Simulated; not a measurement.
Ga$_{2}$Cu

```xyz
3
Lattice="2.8300 0.0000 0.0000 0.0000 2.8300 0.0000 0.0000 0.0000 5.8390" Properties=species:S:1:pos:R:3 pbc="T T T"
Ga    1.4150    1.4150    1.7225
Ga    1.4150    1.4150    4.1165
Cu    0.0000    0.0000    0.0000
```

Atom numbers follow the list: Ga1, Ga2, Cu3.

The cell is COD entry 1524302, as deposited and not checked against the literature; nothing was relaxed.

All numbers are computed: DFT, PBE, all-electron LAPW, scalar-relativistic; DFT, PBE, PAW with the program's default frozen-core files, scalar-relativistic.

For LAPW: a Γ-centred 14×14×7 k mesh, Fermi–Dirac smearing of 0.08 eV, basis error target 1 meV/atom, no spin polarisation. PAW takes a cutoff of 420 eV at this cell. The runs share mesh, smearing and spin set-up. Values come from LAPW unless marked.

```yaml
Pressure_at_this_cell: 1.41 GPa
Band_gap: "none: with an odd electron count and no spin polarisation the bands can't all be full, a metal in this set-up (spin order or a larger cell could open a gap)"
Stress_xx_yy_zz_compression_positive: 0.08, 0.08, 4.05 GPa
Largest_force: 0.980 eV/Å on Ga1
Density_of_states_at_the_Fermi_level_0.2_eV_bin: 0.86 states/eV per cell
Löwdin_charges_with_0.11_e_of_the_cell_spilling_out_of_the_atomic_basis_so_their_sizes_and_signs_hang_on_that_basis: Ga1 -0.33, Cu3 0.78 e
Bader_charges_from_the_PAW_run: Ga1 +0.10, Cu3 -0.20 e
Volume_per_atom: 105.2 bohr³
```

Time and hardware: of two timed runs behind this (inputs of 3 atoms), the shorter took 28 s of wall time and the longer 2 min, on one thread of Arm Neoverse V2. Launch command: `dft run input.yaml --threads 1 --pin off --max-ram 3072MiB --backend cpu --events-out ev --progress --plain --runs-dir out`. The hosts were shared with other jobs. The program was a development build.
